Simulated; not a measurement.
From input file to script: TlAsPd5, space group P4/mmm.

```yaml
crystal:
  lattice:
    - [4.039571, 0.0, 0.0]
    - [0.0, 4.039571, 0.0]
    - [0.0, 0.0, 7.105504]
  atoms:
    - { symbol: Tl, position: [0.5, 0.5, 0.0] }
    - { symbol: As, position: [0.0, 0.0, 0.5] }
    - { symbol: Pd, position: [0.0, 0.0, 0.0] }
    - { symbol: Pd, position: [0.0, 0.5, 0.292763] }
    - { symbol: Pd, position: [0.5, 0.0, 0.292763] }
    - { symbol: Pd, position: [0.0, 0.5, 0.707237] }
    - { symbol: Pd, position: [0.5, 0.0, 0.707237] }
kpoints:
  mp_grid: { grid: [6, 6, 4] }
hamiltonian:
  xc: pbe
scf:
  occupations: { method: cold, width: 0.15 }
basis:
  ecutwfc: 420
output:
  forces: true
  stress: true
```

On the command line:
```console
$ dft run input.yaml --threads 1 --pin off --max-ram 3072MiB --backend cpu --events-out ev --progress --plain --runs-dir out
Engine: dft, aarch64-unknown-linux-gnu
Pseudopotentials: kind: paw
Pseudopotential: Tl, paw, valence charge 13, recommended cutoff 420 eV (normal), Tl.paw
Pseudopotential: As, paw, valence charge 15, recommended cutoff 420 eV (normal), As.paw
Pseudopotential: Pd, paw, valence charge 18, recommended cutoff 420 eV (normal), Pd.paw
Functional definition: PBE
  parameter kappa = 0.804
  parameter beta = 0.06672455060314922
  exchange = pbe_x(kappa = kappa, mu = beta*pi^2/3)
  correlation = pbe_c(beta = beta)
Crystal: 7 atoms, lattice volume = 115.949 Å³
Basis set: ecut = 420 eV, 2271 PW (Γ), exchange–correlation on 60×60×96 points (8 copies of the dense FFT grid, shifted against one another)
Bands: 66, of which v1, the nominal top of the filled ones, is band 59 counted from 1 (58 counted from 0)
Symmetry: 16 space group operations
Space group: P4/mmm (ITA 123), of the structure as read, at distance tolerance 4.9e-5 Å
k-points: 30 of 144
Non-local potential: Tl, projectors of the file, l = 0: 2, l = 1: 2, l = 2: 2, l = 3: 1
Non-local potential: As, projectors of the file, l = 0: 2, l = 1: 2, l = 2: 3, l = 3: 1
Non-local potential: Pd, projectors of the file, l = 0: 2, l = 1: 2, l = 2: 2, l = 3: 1
PAW form: soft (Blöchl's): semilocal exchange-correlation on the pseudo side does not see the compensation charge
PAW one-centre angular grid: Tl, 590 points (default); XC on 64 Gauss nodes
PAW one-centre angular grid: As, 590 points (default); XC on 64 Gauss nodes
PAW one-centre angular grid: Pd, 590 points (default); XC on 64 Gauss nodes
Initial density: superposition of atomic densities (neutral atoms: chi_scale 0, normalization atom), corrected by the library's trained network
Initial wavefunctions: pseudopotential atomic-orbital guess
Functional: x = pbe(κ = 0.804, μ = 0.2195149727645171), c = pbe(β = 0.06672455060314922)
SCF iter   1: F=—  HF=-51166.906598 eV  |F-HF|=—  |Δ(HF+E_count)|=         —  Δρ=3.66e-3  dr2=9.53e-3  ethr=1.77e-3  ⟨swp⟩=5.0  Hψ=7131  notcnv=0
preconditioner: auto → LDOS  [metal: Δε(μ)=0.087 eV  Ē_g=7.690 eV  σ=0.150 eV  W_gap=0.42  n_scr=38 (ndim 8)  ℏωp=28.4 eV  f_vac=0.012  D(μ)=1.14/eV (n_scr^D=2)  β→1.0]
SCF iter   2: F=—  HF=-51166.910454 eV  |F-HF|=—  |Δ(HF+E_count)|=   3.86e-3  S|Δr|=    0.00e0  Δρ=3.42e-3  dr2=1.72e-2  ethr=8.08e-6  ⟨swp⟩=2.0  Hψ=3992  notcnv=0
SCF iter   3: F=—  HF=-51166.906929 eV  |F-HF|=—  |Δ(HF+E_count)|=   3.52e-3  S|Δr|=    0.00e0  Δρ=1.22e-3  dr2=2.03e-3  ethr=8.08e-6  ⟨swp⟩=2.0  Hψ=3530  notcnv=0
SCF iter   4: F=—  HF=-51166.906467 eV  |F-HF|=—  |Δ(HF+E_count)|=   4.62e-4  S|Δr|=    0.00e0  Δρ=1.71e-4  dr2=4.42e-5  ethr=1.72e-6  ⟨swp⟩=2.0  Hψ=2659  notcnv=0
SCF iter   5: F=—  HF=-51166.906419 eV  |F-HF|=—  |Δ(HF+E_count)|=   4.83e-5  S|Δr|=    0.00e0  Δρ=4.57e-5  dr2=2.97e-6  ethr=3.75e-8  ⟨swp⟩=2.0  Hψ=2924  notcnv=0
SCF iter   6: F=-51166.906418 eV  HF=-51166.906418 eV  |F-HF|=2.87e-9  |Δ(HF+E_count)|=   5.09e-7  S|Δr|=    0.00e0  Δρ=9.00e-6  dr2=7.59e-8  ethr=9.83e-11  ⟨swp⟩=3.0  Hψ=8321  notcnv=0
SCF 1 converged in 6 iterations: F = -51166.906418 eV  dr2 = 7.59e-8
  greatest PAW one-centre occupation: 0.999 electrons in one spin orbital (limit 2), on the As atom at site 1 (counted from 0), in its partial waves of l = 2
SCF converged after 6 iterations
Stability not checked: this state was not tested for a lower state beside it, because cold or Methfessel-Paxton smearing, or corrected tetrahedra, fill the levels in a way that the test cannot read (fill_not_monotonic; see scf.lower_state_search)
Free energy (F): -51166.906418 eV
Harris-Foulkes:  -51166.906418 eV  (|F-HF|=2.87e-9)
Internal energy: -51166.911134 eV  (E = F + TS)
E sigma→0 (E₀):  -51166.907990 eV
Entropy (-TS):   0.004716 eV (0.674 meV/atom)
Fermi energy:    17.427325 eV
--- Per-component energies (eV) ---
  E_band       = -958.942454
  E_kinetic    = 3017.866716
  E_local      = -12179.930066  (includes V_loc(G=0)·N_el)
  E_nonlocal   = 737.568025
  E_hartree    = 5225.644413
  E_xc         = -1153.591684
  E_vxc        = -1280.748533  (∫ρ·V_xc dr)
  E_paw        = -30761.759670  (= ΣΔE_a)
  E_vpaw       = -1704.998178  (= ΣTr[D̂ρ^β])
  E_aug_tail   = 0.000966  (compensation charges beyond the density's cutoff)
  E_ewald      = -16052.709834
  E_smearing   = 0.004716  (= −TS)
  E_closure    = 0.000000  (closes the sum)
  Σ components = -51166.906418   (vs F -51166.906418, Δ=0.00e0)
--- Forces (eV/Å), atoms counted from 1 ---
  atom   1  Tl    -0.00000000    -0.00000000    -0.00000000
  atom   2  As     0.00000000     0.00000000     0.00000000
  atom   3  Pd    -0.00000000     0.00000000     0.00000000
  atom   4  Pd    -0.00000000     0.00000000     0.02062862
  atom   5  Pd    -0.00000000     0.00000000     0.02062862
  atom   6  Pd     0.00000000     0.00000000    -0.02062862
  atom   7  Pd     0.00000000     0.00000000    -0.02062862
  max |Σ_I F_I| component: 3.47e-18 eV/Å
--- Stress (GPa, compression-positive) ---
        3.420519      -0.000000      -0.000000
       -0.000000       3.420519       0.000000
       -0.000000       0.000000       3.314188
  P = ⅓ Tr σ = 3.3851 GPa (33.851 kbar)
```

The script, `deck_tlaspd5.py`:
```python
"""Single point of TlAsPd5 through the engine session."""

import json

import dft as az
import numpy as np

config = {
    "crystal": {
        "lattice": [[4.039571, 0.0, 0.0], [0.0, 4.039571, 0.0], [0.0, 0.0, 7.105504]],
        "atoms": [
            {"symbol": "Tl", "position": [0.5, 0.5, 0.0]},
            {"symbol": "As", "position": [0.0, 0.0, 0.5]},
            {"symbol": "Pd", "position": [0.0, 0.0, 0.0]},
            {"symbol": "Pd", "position": [0.0, 0.5, 0.292763]},
            {"symbol": "Pd", "position": [0.5, 0.0, 0.292763]},
            {"symbol": "Pd", "position": [0.0, 0.5, 0.707237]},
            {"symbol": "Pd", "position": [0.5, 0.0, 0.707237]},
        ],
    },
    "kpoints": {"mp_grid": {"grid": [6, 6, 4]}},
    "hamiltonian": {"xc": "pbe"},
    "scf": {"occupations": {"method": "cold", "width": 0.15}},
    "basis": {"ecutwfc": 420},
    "output": {"forces": True, "stress": True},
}

done = az.Session.from_dict(config).plan(threads=1).execute()
report = done.report

n_atoms = len(report["lattice"]["sites"])
print("F =", round(report["free_energy_ev"], 4), "eV for", n_atoms, "atoms")
print("E(sigma -> 0) =", round(report["energy_sigma0_ev"], 4), "eV, TS =", round(report["entropy_ts_ev"], 5), "eV")
print("closed by", report["closed_by"], "after", report["n_iterations"], "iterations")

# forces in eV per angstrom
forces = np.array(report["forces_ev_ang"])
norms = np.linalg.norm(forces, axis=1)
print("largest force {:.4f} eV/A on atom {}".format(norms.max(), norms.argmax()))
print(np.array2string(forces, precision=4, suppress_small=True))

# pressure is a third of the trace
print("pressure by term (GPa)")
for term, tensor in report["stress_terms_gpa"].items():
    if np.any(tensor):
        print(f"  {term:28s} {np.trace(np.array(tensor)) / 3:12.3f}")
print(f"  {'total':28s} {np.trace(np.array(report['stress_gpa'])) / 3:12.3f}")

keep = ["free_energy_ev", "energy_sigma0_ev", "fermi_energy_ev", "n_iterations", "converged", "magnetization_mub", "n_kpoints"]
with open("tlaspd5.json", "w") as handle:
    json.dump({key: report[key] for key in keep}, handle, indent=1)

used = report["setup"]
print("cutoffs (eV):", used["ecut_ev"], used["ecutrho_ev"], " FFT grid:", used["fft_dense"])
print("cell volume {:.3f} A^3, {} symmetry operations".format(used["cell_volume_ang3"], used["n_sym_ops"]))
```

Output of `python deck_tlaspd5.py`:
```text
F = -51166.9064 eV for 7 atoms
E(sigma -> 0) = -51166.908 eV, TS = -0.00472 eV
closed by deck_thresholds after 6 iterations
largest force 0.0206 eV/A on atom 3
[[-0.     -0.     -0.    ]
 [ 0.      0.      0.    ]
 [-0.      0.      0.    ]
 [-0.      0.      0.0206]
 [-0.      0.      0.0206]
 [ 0.      0.     -0.0206]
 [ 0.      0.     -0.0206]]
pressure by term (GPa)
  kinetic                          2780.058
  hartree                          2406.931
  ewald                           -7393.875
  local_pseudopotential            3016.187
  nonlocal_pseudopotential         -868.953
  augmentation                      524.751
  nlcc                             -273.068
  xc                               -188.705
  augmentation_tail                  -0.010
  scf_correction                      0.004
  pulay_correction                    0.065
  total                               3.385
cutoffs (eV): 420.0 1680.0  FFT grid: [30, 30, 48]
cell volume 115.949 A^3, 16 symmetry operations
```

What to keep in mind:
- Absolute energies stand on the zero of these potentials, so only differences at equal settings mean something. A total without «per atom» is that of the cell as typed.
- No spin polarisation was allowed.
- The negative TS is no error: cold and Methfessel-Paxton smearing have a generalised entropy.
- The mesh is modest for a metal, so energies can be off by several to tens of meV an atom and pressures by half a GPa or more; differences at equal mesh fare better.
- Pressure is positive in compression.
- Spin-orbit coupling, which matters for elements this heavy, is left out.
- The structure comes from a database of computed cells and needn't be a stable or known phase.
- The whole script took 9.9 s on 1 thread of Arm Neoverse V2, on a shared host, peak memory 0.54 GiB.

(Lines on the test bed's own set-up are left out of the output.)
